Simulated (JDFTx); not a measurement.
# MnSe under changes of volume

One of the cells (20.443 Å³/atom); the others are scaled copies at fixed shape and fractional positions:

```
CELL_PARAMETERS angstrom
0.00000 2.73429 2.73429
2.73429 0.00000 2.73429
2.73429 2.73429 0.00000
ATOMIC_POSITIONS crystal
Se 0.50000 0.50000 0.50000
Mn 0.00000 0.00000 0.00000
```

The cell is a database's computed one.

| Property | Result |
| --- | --- |
| Program | JDFTx 1.7.0 (patched build) |
| Functional | LDA |
| Potentials or basis | PseudoDojo-SR-LDA-0.4.1-standard with smoothed tails |
| Cutoff | 1306 eV |
| Density cutoff | 10449 eV |
| k mesh | 6 × 6 × 6 |
| Occupations | fermi-dirac, width 0.05 eV |
| Spin | collinear spin, ferromagnetic start |
| Starting moments | [0.0, 4.0] μB |

```tsv
volume (Å³/atom)	energy over the lowest point (meV/atom)	pressure (GPa)	moment (μB per cell)
19.216	0.00	-7.4	4.45
19.625	20.76	-8.5	4.47
20.034	43.89	-9.3	4.51
20.443	68.42	-9.9	4.56
20.851	94.22	-10.4	4.61
21.260	?	?	?
21.669	149.98	-11.3	4.70
```

Question: What does the run at 21.260 Å³/atom give?

Answer: Energy over the lowest point 121.45 meV/atom; pressure -10.9 GPa; moment 4.65 μB per cell.

Worked out: A Birch-Murnaghan fit of order 3 (a polynomial in V^(-2/3)) to the other rows has no minimum within the range. It gives 121.59 meV/atom at 21.260 Å³/atom, against the run's 121.45, and -dE/dV = -10.9 GPa, against -10.9. A parabola through the other rows of the moment, of slope 0.123 μB per Å³/atom there, gives 4.65 μB, against the run's 4.65.

Energies are extrapolated to zero smearing.

Caveats: a cell with one magnetic atom can't hold antiferromagnetic order, which such compounds often take.

Time and hardware: 7 timed runs behind this (LDA equation of state; inputs of 2 atoms) needed 1.9 to 2.2 min of wall time each (median 2 min), on 2 threads of Arm Neoverse V2. Launch command: `jdftx -c 2 -i MnSe.in -o MnSe.out`. The hosts were shared, so the times are rough.
